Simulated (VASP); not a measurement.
# CoO (Fm-3m) in VASP: further runs

One crystal, CoO, is run at these levels: PBE; tasks: relaxation of cell and atoms.

Program: VASP 6.6.1. These are calculated values, not measurements. Logs are shortened: lines on timing, memory, paths and dates and some standing lists are left out, and cuts for length are marked.

## 1. The crystal as given

Symmetry: Fm-3m, No. 225, cubic system. Conventional cell: a = 4.263 Å, b = 4.263 Å, c = 4.263 Å, α = 90.00°, β = 90.00°, γ = 90.00°. Co (site symmetry m-3m) is surrounded by 6 O at 2.13 Å. O (site symmetry m-3m) has 6 Co at 2.13 Å as nearest neighbours.

## 2. Relaxation of cell and atoms, PBE

The input, INCAR:

```
SYSTEM = CoO
PREC = Accurate ; ENCUT = 520
EDIFF = 1E-7 ; ISMEAR = 0
SIGMA = 0.02 ; LREAL = .False.
LASPH = .True. ; NELM = 60
ALGO = Normal ; ISIF = 3
LWAVE = .False. ; LCHARG = .False.
GGA = PE ; IBRION = 2
NSW = 80 ; EDIFFG = -0.002
```

The input, KPOINTS:

```
Automatic mesh
0
Gamma
  12 12 12
  0 0 0
```

The input, POSCAR:

```
CoO
1.0
    0.0000000000      2.1315000000      2.1315000000
    2.1315000000      0.0000000000      2.1315000000
    2.1315000000      2.1315000000      0.0000000000
Co O
1 1
Direct
    0.0000000000      0.0000000000      0.0000000000
    0.5000000000      0.5000000000      0.5000000000
```

Potentials or basis: VASP PAW PBE potentials, release 64 (Co, O).

Run with:

```
> cat potpaw_PBE.64/Co/POTCAR potpaw_PBE.64/O/POTCAR > POTCAR
> mpirun -np 1 vasp_std > vasp.out
```

OUTCAR:

```text
SYSTEM = CoO
   PREC = Accurate
   ENCUT = 520
   EDIFF = 1E-7
   ISMEAR = 0
   LREAL = .False.
   LASPH = .True.
   NELM = 60
   ISIF = 3
   GGA = PE
   IBRION = 2
   NSW = 80
   EDIFFG = -0.002

 ion  position               nearest neighbor table
   1  0.000  0.000  0.000-   2 2.13   2 2.13   2 2.13   2 2.13   2 2.13   2 2.13
   2  0.500  0.500  0.500-   1 2.13   1 2.13   1 2.13   1 2.13   1 2.13   1 2.13

  LATTYP: Found a face centered cubic cell.
 ALAT       =     4.2630000000

  Lattice vectors:

 A1 = (   0.0000000000,   2.1315000000,   2.1315000000)
 A2 = (   2.1315000000,   0.0000000000,   2.1315000000)
 A3 = (   2.1315000000,   2.1315000000,   0.0000000000)

Analysis of symmetry for initial positions (statically):
=====================================================================
 Subroutine PRICEL returns:
 Original cell was already a primitive cell.

 Routine SETGRP: Setting up the symmetry group for a
 face centered cubic supercell.

 Subroutine GETGRP returns: Found 48 space group operations
 (whereof 48 operations were pure point group operations)
 out of a pool of 48 trial point group operations.

The static configuration has the point symmetry O_h .

Analysis of symmetry for dynamics (positions and initial velocities):
=====================================================================
 Subroutine PRICEL returns:
 Original cell was already a primitive cell.

 Routine SETGRP: Setting up the symmetry group for a
 face centered cubic supercell.

 Subroutine GETGRP returns: Found 48 space group operations
 (whereof 48 operations were pure point group operations)
 out of a pool of 48 trial point group operations.

The dynamic configuration has the point symmetry O_h .

 Subroutine INISYM returns: Found 48 space group operations
 (whereof 48 operations are pure point group operations),
 and found     1 'primitive' translations

----------------------------------------------------------------------------------------

                                     Primitive cell

  volume of cell :      19.3681

  direct lattice vectors                    reciprocal lattice vectors
     0.000000000  2.131500000  2.131500000    -0.234576589  0.234576589  0.234576589
     2.131500000  0.000000000  2.131500000     0.234576589 -0.234576589  0.234576589
     2.131500000  2.131500000  0.000000000     0.234576589  0.234576589 -0.234576589

  length of vectors
     3.014396208  3.014396208  3.014396208     0.406298571  0.406298571  0.406298571

  position of ions in fractional coordinates (direct lattice)
     0.000000000  0.000000000  0.000000000
[... 92 lines left out ...]
   EFERMI =   0.00;   METHOD = LEGACY
   ISMEAR =     0;   SIGMA  =   0.02  broadening in eV -4-tet -1-fermi 0-gaus
   EFERMI_NEDOS =   21; number of points for ismear=-14 and -15
   IALGO  =     38    algorithm
   IMIX   =      4    mixing-type and parameters
     AMIX     =   0.40;   BMIX     =  1.00
     AMIX_MAG =   1.60;   BMIX_MAG =  1.00
  volume/ion in A,a.u.               =       9.68        65.35
  Fermi-wavevector in a.u.,A,eV,Ry     =   1.503407  2.841027 30.752334  2.260233
  Thomas-Fermi vector in A             =   2.614521
   LORBIT       =      0    0 simple, 1 ext, 2 COOP (PROOUT), +10 PAW based schemes
   GGA     = PE    functional components
   LHFCALC =     F    Hartree Fock is set to
   AEXX    =    0.0000 exact exchange contribution
   IVDW    =     0    specifies the selected vdW correction
   LEPSILON=     F    determine dielectric tensor
   LRPA    =     F    only Hartree local field effects (RPA)
 conjugate gradient relaxation of ions
 non-spin polarized calculation
 Gauss-broadening in eV      SIGMA  =   0.02
  energy-cutoff  :      520.00
  volume of cell :       19.37
 maximum number of plane-waves:       544
   NGX = 11   NGY = 11   NGZ = 11

--------------------------------------- Ionic step        1  -------------------------------------------

 number of electron      15.0000008 magnetization

 Free energy of the ion-electron system (eV)
  ---------------------------------------------------
  ext. energy  EPLUGINS =         0.00000000
  ---------------------------------------------------
  free energy    TOTEN  =       -12.57094397 eV

  energy without entropy =      -12.57026844  energy(sigma->0) =      -12.57060621

------------------------ aborting loop because EDIFF is reached ----------------------------------------

  FORCE on cell =-STRESS in cart. coord.  units (eV):
  Direction    XX          YY          ZZ          XY          YZ          ZX
  --------------------------------------------------------------------------------------
  -------------------------------------------------------------------------------------
  Total       -2.4117390     -2.4117390     -2.4117390     -0.0000000     -0.0000000      0.0000000
  in kB     -199.5055002   -199.5055002   -199.5055002     -0.0000000     -0.0000000      0.0000000
  external PRESSURE =    -199.5055002 kB  Pullay stress =       0.0000000 kB
[... 23 lines left out ...]
--------------------------------------- Ionic step        2  -------------------------------------------

 number of electron      14.9999997 magnetization

 E-fermi :  10.4748     XC(G=0): -13.4732

 val. band max:       10.4655932311   @ k =   0.3333   0.1667   0.0000
 cond. band min:      10.4837175343   @ k =   0.5000   0.5000   0.0000
 fundamental gap:      0.0181243033
 Fermi energy:        10.4747797073

 k-point     1 :       0.0000    0.0000    0.0000
  band No.  band energies     occupation
      1     -11.5770      2.00000
      2       6.3742      2.00000
      3       6.3742      2.00000
      4       6.3742      2.00000
      5       8.5470      2.00000
      6       8.5470      2.00000
      7       8.5470      2.00000
      8       9.0713      2.00000
      9       9.0714      2.00000
     10      12.8145      0.00000
     11      28.0204      0.00000
[... 465 lines left out ...]
--------------------------------------- Ionic step        6  -------------------------------------------

 number of electron      15.0000002 magnetization

 Free energy of the ion-electron system (eV)
  ---------------------------------------------------
  ext. energy  EPLUGINS =         0.00000000
  ---------------------------------------------------
  free energy    TOTEN  =       -12.71922094 eV

  energy without entropy =      -12.71874831  energy(sigma->0) =      -12.71898463

 E-fermi :   9.4466     XC(G=0): -13.0932

 val. band max:        9.4230948638   @ k =  -0.2500   0.1667   0.0000
 cond. band min:       9.4483876674   @ k =  -0.3333   0.4167   0.0833
 fundamental gap:      0.0252928036
 Fermi energy:         9.4466452290

 k-point     1 :       0.0000    0.0000    0.0000
  band No.  band energies     occupation
      1     -11.9546      2.00000
      2       5.6372      2.00000
      3       5.6372      2.00000
      4       5.6372      2.00000
      5       7.7387      2.00000
      6       7.7387      2.00000
      7       7.7387      2.00000
      8       8.2028      2.00000
      9       8.2028      2.00000
     10      11.3895      0.00000
     11      26.8355      0.00000
[... 351 lines left out ...]
  FREE ENERGIE OF THE ION-ELECTRON SYSTEM (eV)
  ---------------------------------------------------
  free  energy   TOTEN  =       -12.7192209441 eV

  energy  without entropy=      -12.7187483096  energy(sigma->0) =      -12.71898463

 reached required accuracy - stopping structural energy minimisation
```

OSZICAR:

```text
N       E                     dE             d eps       ncg     rms          rms(c)
DAV:   1     0.865798050876E+02    0.86580E+02   -0.72493E+03  1608   0.155E+03
[... 58 lines left out ...]
       N       E                     dE             d eps       ncg     rms          rms(c)
DAV:   1    -0.127194019215E+02   -0.20043E-03   -0.39473E-03  1653   0.108E+00    0.976E-02
DAV:   2    -0.127192451767E+02    0.15674E-03   -0.61180E-04  1761   0.476E-01    0.431E-02
DAV:   3    -0.127192349113E+02    0.10265E-04   -0.13413E-04  2082   0.230E-01    0.294E-02
DAV:   4    -0.127192225609E+02    0.12350E-04   -0.28421E-05  1984   0.116E-01    0.117E-02
DAV:   5    -0.127192209077E+02    0.16532E-05   -0.46145E-06  2189   0.286E-02    0.239E-03
DAV:   6    -0.127192209441E+02   -0.36339E-07   -0.30618E-07  1551   0.689E-03
   6 F= -.12719221E+02 E0= -.12718985E+02  d E =-.363594E-04
```

Run time: 37 s. Hardware: 1 thread of Intel Xeon Platinum 8488C (Sapphire Rapids), shared host; peak memory 0.16 GiB.

Results:

```yaml
Free_energy: -12.7192 eV
Relaxed_volume: 8.61 Å³/atom
Relaxed_cell: a = 2.899 Å, b = 2.899 Å, c = 2.899 Å, α = 60.00°, β = 60.00°, γ = 60.00°
Space_group_after_relaxing_to_0.05_Å: Fm-3m (No. 225)
Energy_gained_by_relaxing: 74.1 meV/atom
Ionic_steps: 6
Pressure_after_relaxing: 0.0 GPa
Band_gap_on_the_k_mesh: none (metal or under the smearing width)
```

Step by step:
```tsv
step	energy change (eV)	largest force (eV/Å)	pressure (GPa)	volume (Å³)
1	0.0000	0.0000	-19.95	19.37
2	-0.0979	0.0000	16.34	16.18
3	-0.1483	0.0000	-0.14	17.24
4	-0.1482	0.0000	0.41	17.20
5	-0.1483	0.0000	-0.28	17.25
6	-0.1483	0.0000	0.01	17.23
```

Final structure:
```
Co O
1.0
     0.00000    2.04994    2.04994
     2.04994    0.00000    2.04994
     2.04994    2.04994    0.00000
Co O
1 1
Direct
  0.00000 0.00000 0.00000
  0.50000 0.50000 0.50000
```

Caveat: the volume moved by -11 % from the deposited cell, more than functionals usually miss; an odd number of electrons without spin polarisation forces a metal; a magnetic or distorted state may lie lower; the run has no spin polarisation; semilocal functionals often make such compounds metallic where correlation or magnetic order opens a gap, which also shifts bond lengths. Spin polarisation is off, so any magnetic state and its effect on volume and gap are missing.

## 3. Relaxation of cell and atoms, PBE

This run uses another cell than the first one, of 8.61 Å³/atom, 0.890 times its volume.

INCAR is that of step 2.

KPOINTS is that of step 2.

The input, POSCAR:

```
CoO                                     
1.0
    0.0000000000      2.0499417604      2.0499417604
    2.0499417604     -0.0000000000      2.0499417604
    2.0499417604      2.0499417604      0.0000000000
  Co              O             
     1     1
Direct
     0.0000000000000000    0.0000000000000000    0.0000000000000000
     0.5000000000000000    0.5000000000000000    0.5000000000000000
```

Potentials or basis: VASP PAW PBE potentials, release 64 (Co, O).

Run with:

```
> cat potpaw_PBE.64/Co/POTCAR potpaw_PBE.64/O/POTCAR > POTCAR
> mpirun -np 1 vasp_std > vasp.out
```

Run time: 13 s. Hardware: 1 thread of Intel Xeon Platinum 8488C (Sapphire Rapids), shared host; peak memory 0.14 GiB.

The run converged. Its results:

* Free energy: -12.7161 eV
* Relaxed volume: 8.62 Å³/atom
* Relaxed cell: a = 2.899 Å, b = 2.899 Å, c = 2.899 Å, α = 60.00°, β = 60.00°, γ = 60.00°
* Space group after relaxing (to 0.05 Å): Fm-3m (No. 225)
* Energy gained by relaxing: 0.0 meV/atom
* Ionic steps: 2
* Pressure after relaxing: 0.0 GPa
* Band gap on the k mesh: none (metal or under the smearing width)

Final structure:
```cif
data_structure
_symmetry_space_group_name_H-M 'P 1'
_symmetry_Int_Tables_number 1
_cell_length_a 2.8995
_cell_length_b 2.8995
_cell_length_c 2.8995
_cell_angle_alpha 60.000
_cell_angle_beta 60.000
_cell_angle_gamma 60.000
_cell_volume 17.24
loop_
_atom_site_label
_atom_site_type_symbol
_atom_site_fract_x
_atom_site_fract_y
_atom_site_fract_z
_atom_site_occupancy
Co1 Co 0.00000 0.00000 0.00000 1
O1 O 0.50000 0.50000 0.50000 1
```

Levels at points of the mesh, in eV from the Fermi level:
```
           k point  band 4  band 5  band 6  band 7  band 8  band 9  band 10  band 11
(0.00, 0.00, 0.00)   -3.81   -1.71   -1.71   -1.71   -1.24   -1.24     1.94    17.39
(0.50, 0.00, 0.00)   -6.17   -0.62   -0.62   -0.27    1.82    1.82     5.59    10.72
(0.50, 0.50, 0.00)   -5.10   -3.00   -0.73   -0.27   -0.27   -0.06     7.31    10.64
```

Caveat: an odd number of electrons without spin polarisation forces a metal; a magnetic or distorted state may lie lower; the run has no spin polarisation; semilocal functionals often make such compounds metallic where correlation or magnetic order opens a gap, which also shifts bond lengths. With open d or f shells a metallic result of PBE can be an artefact of self-interaction; +U or a hybrid may open a gap.
